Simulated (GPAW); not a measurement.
Input of a GPAW 26.7.0 run:

run.py

```python
import numpy as np
from ase.dft.bandgap import bandgap
from ase.io import read, write
from gpaw import GPAW, PW
from gpaw.response import ResponseContext, ResponseGroundStateAdapter
from gpaw.response.chiks import ChiKSCalculator
from gpaw.response.heisenberg import calculate_fm_magnon_energies
from gpaw.response.localft import LocalFTCalculator
from gpaw.response.mft import IsotropicExchangeCalculator
from gpaw.response.site_kernels import SphericalSiteKernels

atoms = read('CoPd.xyz')
atoms.set_initial_magnetic_moments([0.0, 3.0])

calc = GPAW(mode=PW(400),
            xc='LDA',
            kpts={'size': (9, 9, 9), 'gamma': True},
            occupations={'name': 'fermi-dirac', 'width': 0.05},
            nbands=25,
            convergence={'density': 0.0001},
            maxiter=150,
            txt='gpaw.txt')
atoms.calc = calc
energy = atoms.get_potential_energy()
calc.write('gs.gpw')
write('result.traj', atoms)
print(f'Energy: {energy:.6f} eV')
print('Moments:', calc.get_magnetic_moments().round(3))
print('Fermi level:', round(calc.get_fermi_level(), 4), 'eV')
print(f'Gap: {bandgap(calc)[0]:.4f} eV, direct: {bandgap(calc, direct=True)[0]:.4f} eV')

dense = calc.fixed_density(kpts={'size': (8, 8, 8), 'gamma': True},
                           nbands=37, convergence={'bands': 31, 'eigenstates': 1e-12},
                           update_fermi_level=True, maxiter=300, txt='dense.txt')
dense.write('dense.gpw', mode='all')

sites = [1]
moments = calc.get_magnetic_moments()[sites]
q_qc = np.array([[0.0, 0.0, 0.0], [0.125, 0.0, 0.0], [0.25, 0.0, 0.0], [0.5, 0.0, 0.0], [0.125, 0.125, 0.0], [0.25, 0.25, 0.0], [0.5, 0.5, 0.0]])
gs = ResponseGroundStateAdapter.from_gpw_file('dense.gpw')
context = ResponseContext(txt='mft.txt')
chiks = ChiKSCalculator(gs, context, ecut=150, nbands=31, gammacentered=True)
exchange = IsotropicExchangeCalculator(chiks, LocalFTCalculator.from_rshe_parameters(gs, context))
kernels = SphericalSiteKernels(atoms.positions[sites], [[1.284] * len(sites)])
J_qab = np.array([exchange(q_c, kernels)[..., 0] for q_c in q_qc])
E_qn = calculate_fm_magnon_energies(J_qab, q_qc, moments)
np.savetxt('exchange.dat', np.c_[q_qc, 1000 * J_qab.real.reshape((len(q_qc), -1))], fmt='%.4f')
np.savetxt('magnons.dat', np.c_[q_qc, 1000 * E_qn.real], fmt='%.4f')
for q_c, E_n in zip(q_qc, E_qn):
    print(q_c.round(4), 'magnon energies (meV):', (1000 * E_n.real).round(2))
```

Contents of CoPd.xyz:

```xyz
2
Lattice="1.3723306100 0.7923154471 4.3781352610 -1.3723306100 0.7923154471 4.3781352610 0.0000000000 -1.5846308942 4.3781352610" Properties=species:S:1:pos:R:3 pbc="T T T"
Pd     0.0000000000      0.0000000000      6.5672028915
Co     0.0000000000      0.0000000000      0.0000000000
```

Potentials or basis: the program's PAW data sets (release 1.2.1) made for this functional, pw.

The run is started by

```console
$ OMP_NUM_THREADS=1 python run.py
```

(1) Estimate the site moments.

(2) Predict the band gap on the k mesh.

## Answers

(1) Pd +0.24; Co +1.90 μB.

(2) none (metal or under the smearing width).

Caveat: the number of bands moves the energies at small q by some ten meV; the exchange constants hang on this mesh and on the site radius; magnon energies are noisy on this mesh; the program warned that so skewed a cell can give wrong results.

Cost: the GPAW run behind this (2 atoms in its input) took 18 min of wall time on one thread of Arm Neoverse V1. The host was shared with other jobs.
